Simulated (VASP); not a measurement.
# ScC (Fm-3m) in VASP: a series of runs

Runs on ScC. Level: PBE. Tasks: single point.

Everything below comes from runs of VASP 6.6.1. Logs are shortened: lines on timing, memory, paths and dates and some standing lists are left out, and cuts for length are marked.

**1. The crystal as given**

Symmetry: Fm-3m, No. 225, cubic system. The conventional cell has a = 4.686 Å, b = 4.686 Å, c = 4.686 Å, α = 90.00°, β = 90.00°, γ = 90.00°. Around Sc (site symmetry m-3m) lie 6 C at 2.34 Å. C (site symmetry m-3m) is surrounded by 6 Sc at 2.34 Å.

The cell comes from a database or a generator and needn't be the stable form of this composition.

**2. Single point, PBE**

The input, INCAR:

```
SYSTEM = ScC
  PREC = Accurate
  ENCUT = 450
  EDIFF = 1E-6
  ISMEAR = 0
  SIGMA = 0.02
  LREAL = .FALSE.
  LASPH = .TRUE.
  NELM = 100
  ALGO = Fast
  ISIF = 2
  LWAVE = .FALSE.
  LCHARG = .FALSE.
  GGA = PE
```

The input, KPOINTS:

```
regular mesh
0
G
  4 4 4
  0 0 0
```

The input, POSCAR:

```
ScC
1.0
    0.0000000000      2.3428730000      2.3428730000
    2.3428730000      0.0000000000      2.3428730000
    2.3428730000      2.3428730000      0.0000000000
Sc C
1 1
Direct
    0.0000000000      0.0000000000      0.0000000000
    0.5000000000      0.5000000000      0.5000000000
```

Potentials or basis: VASP PAW PBE potentials, release 64 (Sc_sv_GW, C_GW).

Run with:

```sh
> cat potpaw_PBE.64/Sc_sv_GW/POTCAR potpaw_PBE.64/C_GW/POTCAR > POTCAR
> mpirun -np 1 vasp_std > vasp.out
```

OUTCAR:

```text
SYSTEM = ScC
   PREC = Accurate
   ENCUT = 450
   EDIFF = 1E-6
   ISMEAR = 0
   LREAL = .FALSE.
   LASPH = .TRUE.
   NELM = 100
   ISIF = 2
   GGA = PE

 ion  position               nearest neighbor table
   1  0.000  0.000  0.000-   2 2.34   2 2.34   2 2.34   2 2.34   2 2.34   2 2.34
   2  0.500  0.500  0.500-   1 2.34   1 2.34   1 2.34   1 2.34   1 2.34   1 2.34

  LATTYP: Found a face centered cubic cell.
 ALAT       =     4.6857460000

  Lattice vectors:

 A1 = (   0.0000000000,   2.3428730000,   2.3428730000)
 A2 = (   2.3428730000,   0.0000000000,   2.3428730000)
 A3 = (   2.3428730000,   2.3428730000,   0.0000000000)

Analysis of symmetry for initial positions (statically):
=====================================================================
 Subroutine PRICEL returns:
 Original cell was already a primitive cell.

 Routine SETGRP: Setting up the symmetry group for a
 face centered cubic supercell.

 Subroutine GETGRP returns: Found 48 space group operations
 (whereof 48 operations were pure point group operations)
 out of a pool of 48 trial point group operations.

The static configuration has the point symmetry O_h .

Analysis of symmetry for dynamics (positions and initial velocities):
=====================================================================
 Subroutine PRICEL returns:
 Original cell was already a primitive cell.

 Routine SETGRP: Setting up the symmetry group for a
 face centered cubic supercell.

 Subroutine GETGRP returns: Found 48 space group operations
 (whereof 48 operations were pure point group operations)
 out of a pool of 48 trial point group operations.

The dynamic configuration has the point symmetry O_h .

 Subroutine INISYM returns: Found 48 space group operations
 (whereof 48 operations are pure point group operations),
 and found     1 'primitive' translations

----------------------------------------------------------------------------------------

                                     Primitive cell

  volume of cell :      25.7203

  direct lattice vectors                    reciprocal lattice vectors
     0.000000000  2.342873000  2.342873000    -0.213413190  0.213413190  0.213413190
     2.342873000  0.000000000  2.342873000     0.213413190 -0.213413190  0.213413190
     2.342873000  2.342873000  0.000000000     0.213413190  0.213413190 -0.213413190

  length of vectors
     3.313322772  3.313322772  3.313322772     0.369642488  0.369642488  0.369642488

  position of ions in fractional coordinates (direct lattice)
     0.000000000  0.000000000  0.000000000
     0.500000000  0.500000000  0.500000000

[... 71 lines left out ...]
   NUPDOWN=      -1.0000    fix difference up-down
   EMIN   =  10.00;   EMAX   =-10.00  energy-range for DOS
   EFERMI =   0.00;   METHOD = LEGACY
   ISMEAR =     0;   SIGMA  =   0.02  broadening in eV -4-tet -1-fermi 0-gaus
   EFERMI_NEDOS =   21; number of points for ismear=-14 and -15
   IALGO  =     68    algorithm
   IMIX   =      4    mixing-type and parameters
     AMIX     =   0.40;   BMIX     =  1.00
     AMIX_MAG =   1.60;   BMIX_MAG =  1.00
  volume/ion in A,a.u.               =      12.86        86.78
  Fermi-wavevector in a.u.,A,eV,Ry     =   1.367770  2.584711 25.453720  1.870796
  Thomas-Fermi vector in A             =   2.493793
   LORBIT       =      0    0 simple, 1 ext, 2 COOP (PROOUT), +10 PAW based schemes
   GGA     = PE    functional components
   LHFCALC =     F    Hartree Fock is set to
   AEXX    =    0.0000 exact exchange contribution
   IVDW    =     0    specifies the selected vdW correction
   LEPSILON=     F    determine dielectric tensor
   LRPA    =     F    only Hartree local field effects (RPA)
 non-spin polarized calculation
 RMM-DIIS sequential band-by-band and
 Gauss-broadening in eV      SIGMA  =   0.02
  energy-cutoff  :      450.00
  volume of cell :       25.72
 maximum number of plane-waves:       568
 NGX is ok and might be reduce to    24
   NGX = 11   NGY = 11   NGZ = 11

 number of electron      15.0000001 magnetization

 Free energy of the ion-electron system (eV)
  ---------------------------------------------------
  ext. energy  EPLUGINS =         0.00000000
  ---------------------------------------------------
  free energy    TOTEN  =       -18.27781541 eV

  energy without entropy =      -18.27531208  energy(sigma->0) =      -18.27656374

 E-fermi :   6.4498     XC(G=0): -11.3895

 val. band max:        6.1958397773   @ k =   0.5000   0.2500   0.0000
 cond. band min:       6.4567389998   @ k =   0.2500   0.0000   0.0000
 fundamental gap:      0.2608992225
 Fermi energy:         6.4498269426

 k-point     1 :       0.0000    0.0000    0.0000
  band No.  band energies     occupation
      1     -41.1217      2.00000
      2     -19.5851      2.00000
      3     -19.5851      2.00000
      4     -19.5851      2.00000
      5      -3.8591      2.00000
      6       8.5452      0.00000
      7       8.5452      0.00000
      8       8.5452      0.00000
      9       9.4608      0.00000
     10       9.4609      0.00000
     11       9.4612      0.00000
[... 85 lines left out ...]
 k-point     8 :      -0.2500    0.5000    0.2500
  band No.  band energies     occupation
      1     -41.0460      2.00000
      2     -19.8471      2.00000
      3     -19.8471      2.00000
      4     -19.7405      2.00000
      5      -1.7086      2.00000
      6       5.0626      2.00000
      7       5.0626      2.00000
      8       5.4084      2.00000
      9      10.9306      0.00000
     10      10.9307      0.00000
     11      12.8268      0.00000

------------------------ aborting loop because EDIFF is reached ----------------------------------------

  FORCE on cell =-STRESS in cart. coord.  units (eV):
  Direction    XX          YY          ZZ          XY          YZ          ZX
  --------------------------------------------------------------------------------------
  -------------------------------------------------------------------------------------
  Total       -0.1273108     -0.1273108     -0.1273108     -0.0000000     -0.0000000     -0.0000000
  in kB       -7.9304809     -7.9304809     -7.9304809     -0.0000000     -0.0000000     -0.0000000
  external PRESSURE =      -7.9304809 kB  Pullay stress =       0.0000000 kB

 VOLUME and BASIS-vectors are now :
 -----------------------------------------------------------------------------
  energy-cutoff  :      450.00
  volume of cell :       25.72
      direct lattice vectors                 reciprocal lattice vectors
     0.000000000  2.342873000  2.342873000    -0.213413190  0.213413190  0.213413190
     2.342873000  0.000000000  2.342873000     0.213413190 -0.213413190  0.213413190
     2.342873000  2.342873000  0.000000000     0.213413190  0.213413190 -0.213413190

 POSITION                                       TOTAL-FORCE (eV/Angst)
 -----------------------------------------------------------------------------------
      0.00000      0.00000      0.00000        -0.000000     -0.000000     -0.000000
      2.34287      2.34287      2.34287         0.000000      0.000000      0.000000
 -----------------------------------------------------------------------------------
    total drift:                                0.000000     -0.000000     -0.000000

  FREE ENERGIE OF THE ION-ELECTRON SYSTEM (eV)
  ---------------------------------------------------
  free  energy   TOTEN  =       -18.2778154099 eV

  energy  without entropy=      -18.2753120800  energy(sigma->0) =      -18.27656374
```

stdout:

```text
POSCAR found type information on POSCAR ScC
 POSCAR found :  2 types and       2 ions
 scaLAPACK will be used
 LDA part: xc-table for (Slater+PW92), standard interpolation
 POSCAR, INCAR and KPOINTS ok, starting setup
 FFT: planning ... GRIDC
 FFT: planning ... GRID_SOFT
 FFT: planning ... GRID
 WAVECAR not read
 entering main loop
```

It took 6.5 s on 1 thread of Intel Xeon 6975P-C (Granite Rapids), shared host; peak memory 0.13 GiB.

What came out:

```
Free energy            : -18.2778 eV
Band gap on the k mesh : none (metal or under the smearing width)
```

Caveat: the k mesh is coarse (spacing up to 0.58 Å⁻¹), so the values aren't converged; the cutoff is under 1.25 times the usual one of these potentials, so pressure, stress and relaxed cells hold a basis-set (Pulay) error.

**3. Single point, PBE**

The input, INCAR:

```
  PREC = Accurate
  ENCUT = 350
  EDIFF = 1E-7
  ISMEAR = 0
  SIGMA = 0.02
  LREAL = False
  LASPH = True
  NELM = 100
  ALGO = Normal
  ISIF = 2
  LWAVE = False
  LCHARG = False
  GGA = PE
```

The input, KPOINTS:

```
regular mesh
0
Gamma
  5 5 5
```

POSCAR is that of step 2.

Potentials or basis: VASP PAW PBE potentials, release 64 (Sc_sv_GW, C_GW).

Run with:

```sh
> cat potpaw_PBE.64/Sc_sv_GW/POTCAR potpaw_PBE.64/C_GW/POTCAR > POTCAR
> mpirun -np 1 vasp_std > vasp.out
```

OUTCAR:

```text
PREC = Accurate
   ENCUT = 350
   EDIFF = 1E-7
   ISMEAR = 0
   LREAL = False
   LASPH = True
   NELM = 100
   ISIF = 2
   GGA = PE

 ion  position               nearest neighbor table
   1  0.000  0.000  0.000-   2 2.34   2 2.34   2 2.34   2 2.34   2 2.34   2 2.34
   2  0.500  0.500  0.500-   1 2.34   1 2.34   1 2.34   1 2.34   1 2.34   1 2.34

  LATTYP: Found a face centered cubic cell.
 ALAT       =     4.6857460000

  Lattice vectors:

 A1 = (   0.0000000000,   2.3428730000,   2.3428730000)
 A2 = (   2.3428730000,   0.0000000000,   2.3428730000)
 A3 = (   2.3428730000,   2.3428730000,   0.0000000000)

Analysis of symmetry for initial positions (statically):
=====================================================================
 Subroutine PRICEL returns:
 Original cell was already a primitive cell.

 Routine SETGRP: Setting up the symmetry group for a
 face centered cubic supercell.

 Subroutine GETGRP returns: Found 48 space group operations
 (whereof 48 operations were pure point group operations)
 out of a pool of 48 trial point group operations.

The static configuration has the point symmetry O_h .

Analysis of symmetry for dynamics (positions and initial velocities):
[... 156 lines left out ...]
      3     -19.5701      2.00000
      4     -19.5701      2.00000
      5      -3.9040      2.00000
      6       8.5436      0.00000
      7       8.5436      0.00000
      8       8.5436      0.00000
      9       9.4675      0.00000
     10       9.4675      0.00000
     11       9.4680      0.00000
[... 113 lines left out ...]
 k-point    10 :      -0.4000    0.4000    0.2000
  band No.  band energies     occupation
      1     -41.0747      2.00000
      2     -19.8896      2.00000
      3     -19.7848      2.00000
      4     -19.6897      2.00000
      5      -1.7815      2.00000
      6       4.3455      2.00000
      7       5.3660      2.00000
      8       5.7517      2.00000
      9      10.2742      0.00000
     10      11.5630      0.00000
     11      12.2540      0.00000

------------------------ aborting loop because EDIFF is reached ----------------------------------------

  FORCE on cell =-STRESS in cart. coord.  units (eV):
  Direction    XX          YY          ZZ          XY          YZ          ZX
  --------------------------------------------------------------------------------------
  -------------------------------------------------------------------------------------
  Total       -3.2178710     -3.2178710     -3.2178710     -0.0000000      0.0000000      0.0000000
  in kB     -200.4485745   -200.4485745   -200.4485745     -0.0000000      0.0000000      0.0000000
  external PRESSURE =    -200.4485745 kB  Pullay stress =       0.0000000 kB

 VOLUME and BASIS-vectors are now :
 -----------------------------------------------------------------------------
  energy-cutoff  :      350.00
  volume of cell :       25.72
      direct lattice vectors                 reciprocal lattice vectors
     0.000000000  2.342873000  2.342873000    -0.213413190  0.213413190  0.213413190
     2.342873000  0.000000000  2.342873000     0.213413190 -0.213413190  0.213413190
     2.342873000  2.342873000  0.000000000     0.213413190  0.213413190 -0.213413190

 POSITION                                       TOTAL-FORCE (eV/Angst)
 -----------------------------------------------------------------------------------
      0.00000      0.00000      0.00000        -0.000000     -0.000000     -0.000000
      2.34287      2.34287      2.34287         0.000000      0.000000      0.000000
 -----------------------------------------------------------------------------------
    total drift:                                0.000000     -0.000000     -0.000000

  FREE ENERGIE OF THE ION-ELECTRON SYSTEM (eV)
  ---------------------------------------------------
  free  energy   TOTEN  =       -18.1504469248 eV

  energy  without entropy=      -18.1485243660  energy(sigma->0) =      -18.14948565
```

OSZICAR:

```text
N       E                     dE             d eps       ncg     rms          rms(c)
DAV:   1     0.884922985529E+02    0.88492E+02   -0.61130E+03   244   0.986E+02
DAV:   2    -0.178900192951E+02   -0.10638E+03   -0.10228E+03   368   0.446E+02
DAV:   3    -0.226070073421E+02   -0.47170E+01   -0.46468E+01   344   0.970E+01
DAV:   4    -0.227019900561E+02   -0.94983E-01   -0.93683E-01   312   0.108E+01
DAV:   5    -0.227051785436E+02   -0.31885E-02   -0.31822E-02   368   0.171E+00    0.970E+00
DAV:   6    -0.182084947348E+02    0.44967E+01   -0.19079E+01   405   0.400E+01    0.264E+00
DAV:   7    -0.181767331054E+02    0.31762E-01   -0.38583E-01   344   0.581E+00    0.168E+00
DAV:   8    -0.181545882143E+02    0.22145E-01   -0.18128E-01   311   0.449E+00    0.381E-01
DAV:   9    -0.181504899138E+02    0.40983E-02   -0.24701E-02   344   0.137E+00    0.167E-01
DAV:  10    -0.181504704768E+02    0.19437E-04   -0.33073E-03   394   0.929E-01    0.389E-02
DAV:  11    -0.181504446142E+02    0.25863E-04   -0.14050E-04   420   0.151E-01    0.202E-02
DAV:  12    -0.181504536970E+02   -0.90828E-05   -0.30345E-05   421   0.472E-02    0.142E-02
DAV:  13    -0.181504466479E+02    0.70491E-05   -0.38081E-05   424   0.652E-02    0.599E-04
DAV:  14    -0.181504468280E+02   -0.18014E-06   -0.24217E-07   295   0.680E-03    0.427E-04
DAV:  15    -0.181504469248E+02   -0.96784E-07   -0.23252E-08   200   0.319E-03
   1 F= -.18150447E+02 E0= -.18149486E+02  d E =-.192256E-02
```

stdout:

```text
POSCAR found type information on POSCAR ScC
 POSCAR found :  2 types and       2 ions
 scaLAPACK will be used
 LDA part: xc-table for (Slater+PW92), standard interpolation
 POSCAR, INCAR and KPOINTS ok, starting setup
 FFT: planning ... GRIDC
 FFT: planning ... GRID_SOFT
 FFT: planning ... GRID
 WAVECAR not read
 entering main loop
```

Run time: 5.3 s. Hardware: 1 thread of Intel Xeon Platinum 8375C at 2.90GHz (Ice Lake), shared host; peak memory 0.12 GiB.

The run converged, but a check on its numbers failed (symmetry, net force, bounds or a known fault of this set-up), so they aren't taken as properties of the crystal.

Caveat: the k mesh is coarse (spacing up to 0.46 Å⁻¹), so the values aren't converged; the cutoff lies under the usual one of these potentials, so the numbers hold a large basis-set error.

**4. Single point, PBE**

The input, INCAR:

```
ALGO = Normal
EDIFF = 1E-7
ENCUT = 500
GGA = PE
ISIF = 2
ISMEAR = 0
LASPH = True
LCHARG = True
LELF = True
LREAL = False
LVHAR = True
LWAVE = False
NBANDS = 14
NELM = 100
PREC = Accurate
SIGMA = 0.02
```

The input, KPOINTS:

```
k-points
0
Gamma
  6 6 6
```

POSCAR is that of step 3.

Run with:

```sh
> cat potpaw_PBE.64/Sc_sv_GW/POTCAR potpaw_PBE.64/C_GW/POTCAR > POTCAR
> mpirun -np 1 vasp_std > vasp.out
```

Wall time 14 s (1 thread of Intel Xeon Platinum 8259CL at 2.50GHz (Skylake/Cascade Lake), shared host); peak memory 0.14 GiB.

It converged, with:

* Free energy: -18.2579 eV
* Pressure: -1.4 GPa
* Band gap on the k mesh: none (metal or under the smearing width)

Levels at points of the mesh, in eV from the Fermi level:
| k point | band 4 | band 5 | band 6 | band 7 | band 8 | band 9 | band 10 | band 11 | band 12 | band 13 |
| --- | --- | --- | --- | --- | --- | --- | --- | --- | --- | --- |
| (0.00, 0.00, 0.00) | -26.01 | -10.33 | 2.06 | 2.06 | 2.06 | 3.03 | 3.03 | 3.03 | 4.08 | 4.08 |
| (0.50, 0.00, 0.00) | -26.05 | -7.79 | -3.70 | -1.01 | -1.01 | 5.20 | 5.20 | 5.79 | 7.96 | 8.93 |
| (0.50, 0.50, 0.00) | -26.15 | -8.61 | -1.82 | 0.76 | 0.79 | 0.79 | 5.06 | 5.83 | 5.83 | 7.22 |

Caveat: the k mesh is coarse (spacing up to 0.39 Å⁻¹), so the values aren't converged; the cutoff is under 1.25 times the usual one of these potentials, so pressure, stress and relaxed cells hold a basis-set (Pulay) error.

(Part 1 of 2 ends here.)
